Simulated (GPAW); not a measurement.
HgPt:

```xyz
2
Lattice="2.9710 0.0000 0.0000 0.0000 2.9710 0.0000 0.0000 0.0000 3.8250" Properties=species:S:1:pos:R:3 pbc="T T T"
Hg    0.0000    0.0000    0.0000
Pt    1.4855    1.4855    1.9125
```

```yaml
Program: GPAW 26.7.0
Task: single point
Functional: PBE
Potentials_or_basis: GPAW PAW data sets (gpaw-data 1.2.1)
Cutoff: 600 eV
Basis: pw
k_mesh: 9 × 9 × 7
Occupations: fermi-dirac, width 0.05 eV
Spin: no spin polarisation
```

On this cell: pressure 12.7 GPa; largest force under 0.003 eV/Å; band gap on the k mesh none (metal or under the smearing width).

The same run follows on a disturbed copy (atoms moved at random, drawn with an rms of 0.05 Å):

```
Hg Pt
1.0
     2.97100    0.00000    0.00000
     0.00000    2.97100    0.00000
     0.00000    0.00000    3.82500
Hg Pt
1 1
Direct
  0.01310 0.99052 0.00045
  0.50482 0.49035 0.52249
```

Question: What changes?

Answer: The energy (extrapolated to zero smearing) moves by +18.7 meV/atom; pressure 13.5 GPa; largest force 0.867 eV/Å; band gap on the k mesh none (metal or under the smearing width).

Forces on the atoms (eV/Å):
```
Hg  -0.126 -0.003  0.857
Pt   0.126  0.003 -0.857
```

Stress tensor (GPa, compression positive):
```
13.57  0.00 -0.30
 0.00 13.61 -0.01
-0.30 -0.01 13.40
```

Run times: of two timed runs behind this (PBE single point; inputs of 2 atoms), the shorter took 39 s of wall time and the longer 2.9 min, on one thread of Arm Neoverse V1. The hosts were shared with other jobs, which can slow a run.
